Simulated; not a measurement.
Debugging a calculation of SiNi

The input below was meant for crystalline SiNi, with PBE, plane waves and PAW.

```yaml
crystal:
  lattice:
    - [3.02662, 0.0, 0.0]
    - [0.0, 3.2735, 0.0]
    - [0.0, 0.0, 4.69776]
  atoms:
    - { symbol: Si, position: [0.5, 0.5, 0.8423] }
    - { symbol: Si, position: [0.5, 0.5, 0.34422] }
    - { symbol: Ni, position: [0.0, 0.0, 0.1577] }
    - { symbol: Ni, position: [0.0, 0.0, 0.65578] }
basis:
  ecutwfc: 420
kpoints:
  mp_grid: { grid: [14, 12, 10] }
hamiltonian:
  xc: pbe
scf:
  occupations: { method: gaussian, width: 0.1 }
  max_iter: 68
output:
  forces: true
  stress: true
  eigenvalues: true
```

Command:

```bash
dft run input.yaml --threads 1 --pin off --max-ram 2560MiB --backend cpu --events-out ev --progress --plain --runs-dir out
```

Output, shortened (HF is the Harris–Foulkes energy, dr2 the density residual in eV):

```text
Pseudopotential: Si, paw, valence charge 4, recommended cutoff 420 eV (normal)
Pseudopotential: Ni, paw, valence charge 18, recommended cutoff 420 eV (normal)
Crystal: 4 atoms, lattice volume = 46.544 Å³
Basis set: ecut = 420 eV, 915 PW (Γ), exchange–correlation on 48×48×64 points (8 copies of the dense FFT grid, shifted against one another)
Bands: 27, of which v1, the nominal top of the filled ones, is band 22 counted from 1 (21 counted from 0)
Symmetry: 4 space group operations
Space group: Pmm2 (ITA 25), of the structure as read, at distance tolerance 3.6e-5 Å
k-points: 336 of 1680 (time reversal used)
Initial density: superposition of atomic densities, corrected by the library's trained network
SCF iter   1: HF=-12951.442548 eV  Δρ=7.80e-3  dr2=5.98e-3
SCF iter   2: HF=-12951.440026 eV  Δρ=3.13e-3  dr2=1.51e-3
SCF iter   3: HF=-12951.439601 eV  Δρ=6.23e-4  dr2=1.21e-4
SCF iter   4: HF=-12951.439584 eV  Δρ=2.56e-4  dr2=2.57e-5
SCF iter   5: HF=-12951.439567 eV  Δρ=7.34e-5  dr2=1.99e-6
SCF iter   6: HF=-12951.439567 eV  Δρ=1.74e-5  dr2=1.08e-7
SCF iter   7: F=-12951.439567 eV  HF=-12951.439567 eV  Δρ=6.59e-6  dr2=1.58e-8
SCF 1 converged in 7 iterations: F = -12951.439567 eV  dr2 = 1.58e-8
SCF converged after 7 iterations
Free energy (F): -12951.439567 eV
E sigma→0 (E₀):  -12951.433540 eV
Entropy (-TS):   -0.012052 eV (-3.013 meV/atom)
Fermi energy:    15.529591 eV
--- Forces (eV/Å), atoms counted from 1 ---
  atom   1  Si     0.00000000    -0.00000000     0.81797948
  atom   2  Si     0.00000000    -0.00000000     0.55769003
  atom   3  Ni    -0.00000000     0.00000000    -0.81200498
  atom   4  Ni    -0.00000000     0.00000000    -0.56368220
--- Stress (GPa, compression-positive) ---
       -5.220962       0.000000      -0.000000
        0.000000      -2.196993      -0.000000
       -0.000000      -0.000000      27.946218
  P = ⅓ Tr σ = 6.8428 GPa (68.428 kbar)
```

Problem. Which fault does the input hold?
A. An unconverged density accepted at the iteration limit
B. Lattice vectors converted from bohr twice
C. Too few SCF iterations allowed
D. A relaxation cut at too few steps
E. Two atoms' positions swapped

Solution. E. Two unlike atoms sit on each other's sites. The cure is the atoms on their own sites.

Fix (which also takes the iteration limit of the reference run):

```diff
 crystal:
   atoms:
-    - { symbol: Si, position: [0.5, 0.5, 0.34422] }
-    - { symbol: Ni, position: [0.0, 0.0, 0.1577] }
+    - { symbol: Si, position: [0.0, 0.0, 0.1577] }
+    - { symbol: Ni, position: [0.5, 0.5, 0.34422] }
 scf:
-  max_iter: 68
```

The mended run converges, with no gap, a pressure of 1.12 GPa. The faulty run's energy lay 360 meV per atom higher.

The mended run took 23 s on 1 thread of Arm Neoverse V2, on a shared host, peak memory 0.54 GiB.

This form isn't the usual stable structure of the compound.